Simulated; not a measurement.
**YSnAu: a single-point run**

The task is a single-point run on YSnAu. The structure is shown as the input types it.

Method: DFT, PBE, PAW with the program's default frozen-core files, scalar-relativistic (as first typed).

## 1. The system as given

Symmetry: P6_3mc, No. 186, hexagonal system. Conventional cell: a = 4.635 Å, b = 4.635 Å, c = 7.373 Å, α = 90.00°, β = 90.00°, γ = 120.00°. Y (site symmetry 3m) is surrounded by 3 Au at 2.99 Å and 6 Sn at 3.14 to 3.37 Å. Around Sn (site symmetry 3m) lie 4 Au at 2.77 to 2.97 Å and 3 Y at 3.14 Å. Au (site symmetry 3m) is surrounded by 4 Sn at 2.77 to 2.97 Å and 3 Y at 2.99 Å.

As a file:

```
Y Sn Au
1.0
     4.63550    0.00000    0.00000
    -2.31775    4.01446    0.00000
     0.00000    0.00000    7.37260
Y Sn Au
2 2 2
Direct
  0.00000 0.00000 0.24980
  0.00000 0.00000 0.74980
  0.66667 0.33333 0.47249
  0.33333 0.66667 0.97249
  0.66667 0.33333 0.07000
  0.33333 0.66667 0.57000
```

## 2. Running it

Input file input.yaml:

```yaml
crystal:
  lattice:
    - [4.6354996712, 0.0, 0.0]
    - [-2.3177498356, 4.0144604745, 0.0]
    - [0.0, 0.0, 7.3726]
  atoms:
    - { symbol: "Y", position: [0.0, 0.0, 0.2498] }
    - { symbol: "Y", position: [0.0, 0.0, 0.7498] }
    - { symbol: Sn, position: [0.6666666667, 0.3333333333, 0.47249] }
    - { symbol: Sn, position: [0.3333333333, 0.6666666667, 0.97249] }
    - { symbol: Au, position: [0.6666666667, 0.3333333333, 0.07] }
    - { symbol: Au, position: [0.3333333333, 0.6666666667, 0.57] }
kpoints:
  mp_grid: { grid: [9, 9, 5] }
  band_path:
    path:
      - [0.0, 0.0, 0.0]
      - [0.5, 0.0, 0.0]
      - [0.3333333333, 0.3333333333, 0.0]
      - [0.0, 0.0, 0.0]
      - [0.0, 0.0, 0.5]
      - [0.5, 0.0, 0.5]
      - [0.3333333333, 0.3333333333, 0.5]
      - [0.0, 0.0, 0.5]
      - [0.5, 0.0, 0.5]
    npoints: 14
scf:
  occupations: { method: fermi_dirac, width: 0.03 }
  max_iter: 50
hamiltonian:
  xc: pbe
  pseudopotentials: { kind: paw }
output:
  forces: true
  stress: true
  eigenvalues: true
  efg: { contact_densities: true }
  populations: true
basis:
  ecutrho_ratio: 2
```

On the command line:

```
dft run input.yaml --threads 2 --pin off --max-ram 6144MiB --backend cpu --events-out ev --progress --plain --runs-dir out
```

What happens when this is run?

The program finished normally, with warnings (cutoff below recommended, gradients without spin orbit). Its log warns: «basis.ecutrho_ratio = 2 (ecutrho = 840 eV) is below the records' recommended 1680 eV»

Look at the input: basis.ecutrho_ratio is 2. The density grid can't hold the products of the orbitals.

The test: delete basis.ecutrho_ratio (the default then holds).

Timing: of two timed runs behind this (inputs of 6 atoms), the shorter took 36 s of wall time and the longer 2.1 min, on 2 threads (processor not recorded). The program was a development build.
